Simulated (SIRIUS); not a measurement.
# CuPd (Skaergaardite) in SIRIUS: convergence with k mesh

Input of the first run (k mesh 1 × 1 × 1); the others differ in this setting and in those tied to it:

sirius.json

```json
{
  "control": {
    "processing_unit": "cpu",
    "std_evp_solver_name": "lapack",
    "gen_evp_solver_name": "lapack",
    "verbosity": 2,
    "print_forces": true,
    "ortho_rf": true,
    "use_second_variation": true,
    "rmt_max": 3.0,
    "num_bands_to_print": 24,
    "save_wf": true
  },
  "parameters": {
    "electronic_structure_method": "full_potential_lapwlo",
    "xc_functionals": ["XC_GGA_X_PBE", "XC_GGA_C_PBE"],
    "core_relativity": "dirac",
    "valence_relativity": "iora",
    "num_fv_states": 30,
    "smearing": "fermi_dirac",
    "smearing_width": 0.0018374661,
    "pw_cutoff": 20,
    "gk_cutoff": 3.78,
    "lmax_apw": 11,
    "lmax_rho": 8,
    "lmax_pot": 8,
    "num_mag_dims": 0,
    "auto_rmt": 0,
    "ngridk": [1, 1, 1],
    "shiftk": [0, 0, 0],
    "num_dft_iter": 80,
    "energy_tol": 1e-07,
    "density_tol": 1e-05,
    "use_symmetry": true
  },
  "settings": {"tol_ne": 1e-10},
  "iterative_solver": {"type": "exact"},
  "mixer": {"type": "anderson", "beta": 0.5, "max_history": 8},
  "unit_cell": {
    "lattice_vectors": [[5.6465016604, 0.0, 0.0], [0.0, 5.6465016604, 0.0], [0.0, 0.0, 5.6465016604]],
    "atom_types": ["Cu", "Pd"],
    "atom_files": {"Cu": "Cu.json", "Pd": "Pd.json"},
    "atoms": {"Cu": [[0.0, 0.0, 0.0]], "Pd": [[0.5, 0.5, 0.5]]}
  }
}
```

File Cu.json:

```json
{
  "name": "copper",
  "symbol": "Cu",
  "number": 29,
  "mass": 63.546,
  "rmin": 1e-06,
  "rmt": 2.33,
  "nrmt": 800,
  "rinf": 15.61,
  "core": "1s2s2p",
  "valence": [
    {"basis": [{"enu": 0.09, "dme": 0, "n": 0, "auto": 0}, {"enu": 0.09, "dme": 1, "n": 0, "auto": 0}]},
    {"l": 0, "n": 1, "basis": [{"enu": 0.19, "dme": 0, "n": 0, "auto": 0}]},
    {"l": 1, "n": 2, "basis": [{"enu": 0.19, "dme": 0, "n": 0, "auto": 0}]},
    {"l": 2, "n": 3, "basis": [{"enu": 0.19, "dme": 0, "n": 0, "auto": 0}]},
    {"l": 3, "n": 4, "basis": [{"enu": 0.19, "dme": 0, "n": 0, "auto": 0}]}
  ],
  "lo": [
    {"l": 0, "basis": [{"enu": 0.19, "dme": 0, "n": 0, "auto": 0}, {"enu": 0.19, "dme": 1, "n": 0, "auto": 0}]},
    {
      "l": 0,
      "basis": [{"enu": -3.8159, "dme": 0, "n": 3, "auto": 1}, {"enu": -3.8159, "dme": 1, "n": 3, "auto": 1}]
    },
    {
      "l": 0,
      "basis": [{"enu": -3.8159, "dme": 1, "n": 3, "auto": 1}, {"enu": 0.19, "dme": 0, "n": 0, "auto": 0}]
    },
    {"l": 0, "basis": [{"enu": 0.19, "dme": 0, "n": 0, "auto": 0}, {"enu": 3.1372, "dme": 0, "n": 0, "auto": 0}]},
    {"l": 1, "basis": [{"enu": 0.19, "dme": 0, "n": 0, "auto": 0}, {"enu": 0.19, "dme": 1, "n": 0, "auto": 0}]},
    {
      "l": 1,
      "basis": [{"enu": -2.2753, "dme": 0, "n": 3, "auto": 1}, {"enu": -2.2753, "dme": 1, "n": 3, "auto": 1}]
    },
    {
      "l": 1,
      "basis": [{"enu": -2.2753, "dme": 1, "n": 3, "auto": 1}, {"enu": 0.19, "dme": 0, "n": 0, "auto": 0}]
    },
    {"l": 1, "basis": [{"enu": 0.19, "dme": 0, "n": 0, "auto": 0}, {"enu": 3.5793, "dme": 0, "n": 0, "auto": 0}]},
    {"l": 2, "basis": [{"enu": 0.19, "dme": 0, "n": 0, "auto": 0}, {"enu": 0.19, "dme": 1, "n": 0, "auto": 0}]},
    {"l": 2, "basis": [{"enu": 0.19, "dme": 1, "n": 0, "auto": 0}, {"enu": 0.19, "dme": 2, "n": 0, "auto": 0}]},
    {"l": 2, "basis": [{"enu": 0.19, "dme": 0, "n": 0, "auto": 0}, {"enu": 3.0635, "dme": 0, "n": 0, "auto": 0}]},
    {"l": 3, "basis": [{"enu": 0.19, "dme": 0, "n": 0, "auto": 0}, {"enu": 0.19, "dme": 1, "n": 0, "auto": 0}]},
    {"l": 3, "basis": [{"enu": 0.19, "dme": 0, "n": 0, "auto": 0}, {"enu": 3.3951, "dme": 0, "n": 0, "auto": 0}]}
  ],
  "free_atom": [... radial grid and density of the free atom, the start of the SCF ...]
}
```

Contents of Pd.json:

```json
{
  "name": "palladium",
  "symbol": "Pd",
  "number": 46,
  "mass": 106.42,
  "rmin": 1e-06,
  "rmt": 2.48,
  "nrmt": 800,
  "rinf": 14.72,
  "core": "1s2s2p3s3p3d",
  "valence": [
    {"basis": [{"enu": 0.09, "dme": 0, "n": 0, "auto": 0}, {"enu": 0.09, "dme": 1, "n": 0, "auto": 0}]},
    {"l": 0, "n": 1, "basis": [{"enu": 0.19, "dme": 0, "n": 0, "auto": 0}]},
    {"l": 1, "n": 2, "basis": [{"enu": 0.19, "dme": 0, "n": 0, "auto": 0}]},
    {"l": 2, "n": 3, "basis": [{"enu": 0.19, "dme": 0, "n": 0, "auto": 0}]},
    {"l": 3, "n": 4, "basis": [{"enu": 0.19, "dme": 0, "n": 0, "auto": 0}]}
  ],
  "lo": [
    {"l": 0, "basis": [{"enu": 0.19, "dme": 0, "n": 0, "auto": 0}, {"enu": 0.19, "dme": 1, "n": 0, "auto": 0}]},
    {"l": 0, "basis": [{"enu": -2.78, "dme": 0, "n": 4, "auto": 1}, {"enu": -2.78, "dme": 1, "n": 4, "auto": 1}]},
    {"l": 0, "basis": [{"enu": -2.78, "dme": 1, "n": 4, "auto": 1}, {"enu": 0.19, "dme": 0, "n": 0, "auto": 0}]},
    {"l": 0, "basis": [{"enu": 0.19, "dme": 0, "n": 0, "auto": 0}, {"enu": 2.7915, "dme": 0, "n": 0, "auto": 0}]},
    {"l": 1, "basis": [{"enu": 0.19, "dme": 0, "n": 0, "auto": 0}, {"enu": 0.19, "dme": 1, "n": 0, "auto": 0}]},
    {
      "l": 1,
      "basis": [{"enu": -1.5349, "dme": 0, "n": 4, "auto": 1}, {"enu": -1.5349, "dme": 1, "n": 4, "auto": 1}]
    },
    {
      "l": 1,
      "basis": [{"enu": -1.5349, "dme": 1, "n": 4, "auto": 1}, {"enu": 0.19, "dme": 0, "n": 0, "auto": 0}]
    },
    {"l": 1, "basis": [{"enu": 0.19, "dme": 0, "n": 0, "auto": 0}, {"enu": 3.1817, "dme": 0, "n": 0, "auto": 0}]},
    {"l": 2, "basis": [{"enu": 0.19, "dme": 0, "n": 0, "auto": 0}, {"enu": 0.19, "dme": 1, "n": 0, "auto": 0}]},
    {"l": 2, "basis": [{"enu": 0.19, "dme": 1, "n": 0, "auto": 0}, {"enu": 0.19, "dme": 2, "n": 0, "auto": 0}]},
    {"l": 2, "basis": [{"enu": 0.19, "dme": 0, "n": 0, "auto": 0}, {"enu": 2.7264, "dme": 0, "n": 0, "auto": 0}]},
    {"l": 3, "basis": [{"enu": 0.19, "dme": 0, "n": 0, "auto": 0}, {"enu": 0.19, "dme": 1, "n": 0, "auto": 0}]},
    {"l": 3, "basis": [{"enu": 0.19, "dme": 0, "n": 0, "auto": 0}, {"enu": 3.0191, "dme": 0, "n": 0, "auto": 0}]}
  ],
  "free_atom": [... radial grid and density of the free atom, the start of the SCF ...]
}
```

sirius_start.json

```json
{
  "control": {
    "processing_unit": "cpu",
    "std_evp_solver_name": "lapack",
    "gen_evp_solver_name": "lapack",
    "verbosity": 1,
    "print_forces": false,
    "ortho_rf": true,
    "use_second_variation": true,
    "rmt_max": 3.0,
    "num_bands_to_print": 24,
    "save_wf": false
  },
  "parameters": {
    "electronic_structure_method": "full_potential_lapwlo",
    "xc_functionals": ["XC_LDA_X", "XC_LDA_C_PW"],
    "core_relativity": "dirac",
    "valence_relativity": "iora",
    "num_fv_states": 30,
    "smearing": "fermi_dirac",
    "smearing_width": 0.0055123983,
    "pw_cutoff": 20,
    "gk_cutoff": 3.02,
    "lmax_apw": 11,
    "lmax_rho": 8,
    "lmax_pot": 8,
    "num_mag_dims": 0,
    "auto_rmt": 0,
    "ngridk": [1, 1, 1],
    "shiftk": [0, 0, 0],
    "num_dft_iter": 30,
    "energy_tol": 0.01,
    "density_tol": 0.05,
    "use_symmetry": true
  },
  "settings": {"tol_ne": 1e-10},
  "iterative_solver": {"type": "exact"},
  "mixer": {"type": "anderson", "beta": 0.5, "max_history": 8},
  "unit_cell": {
    "lattice_vectors": [[5.6465016604, 0.0, 0.0], [0.0, 5.6465016604, 0.0], [0.0, 0.0, 5.6465016604]],
    "atom_types": ["Cu", "Pd"],
    "atom_files": {"Cu": "Cu.json", "Pd": "Pd.json"},
    "atoms": {"Cu": [[0.0, 0.0, 0.0]], "Pd": [[0.5, 0.5, 0.5]]}
  }
}
```

Potentials or basis: all-electron FP-LAPW, apw+lo standard.

Run with:

```sh
$ OMP_NUM_THREADS=1 sirius.scf --input=sirius_start.json --output=start.json
$ OMP_NUM_THREADS=1 sirius.scf --input=sirius.json --output=output.json --task=1
```

Hardware: 1 thread of Arm Neoverse V2 (shared host).

```tsv
k mesh	energy less the tightest run, at zero smearing (meV/atom)	SCF cycles	CPU time (s)	peak memory (GiB)
1 × 1 × 1	-2154.51	10	34	0.33
3 × 3 × 3	-107.10	10	36	0.34
4 × 4 × 4	71.16	13	55	0.35
5 × 5 × 5	4.70	12	53	0.35
7 × 7 × 7	4.08	11	49	0.38
9 × 9 × 9	3.61	10	57	0.42
11 × 11 × 11	0.00	10	69	0.47
```

Not settled before the last step: the energy (to 1 meV/atom). Meshes of other sizes hit other points, so gaps and Fermi surfaces needn't settle smoothly. The tightest run that finished is the yardstick and may itself not be fully converged.
